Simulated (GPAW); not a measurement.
CdO, 4 atoms in the cell. The typed cell holds 4 atoms: a = 3.321 Å, b = 3.321 Å, c = 5.752 Å, α = 73.22°, β = 73.22°, γ = 60.00°.  The cell isn't the ideal one: a zone-boundary wave of random shape, sigma 0.25 Å.

- Program: GPAW 26.7.0
- Task: single point
- Functional: GLLB-SC
- Potentials or basis: the program's PAW data sets (release 1.2.1) made for this functional
- Cutoff: 600 eV
- Basis: pw
- k mesh: 7 × 7 × 4
- Occupations: fermi-dirac, width 0.05 eV
- Spin: no spin polarisation
- Maxiter: 120
- Convergence: default

Potentials or basis: the program's PAW data sets (release 1.2.1) made for this functional, pw.

Launch:

```bash
$ OMP_NUM_THREADS=1 python run.py
```

Hardware: 1 thread of Arm Neoverse V1, on a shared host.

Estimate the wall time of this run.

It took 2.2 min on 1 thread of Arm Neoverse V1, with other jobs on the host, peak memory 0.29 GiB. Counts: scf iterations 16.
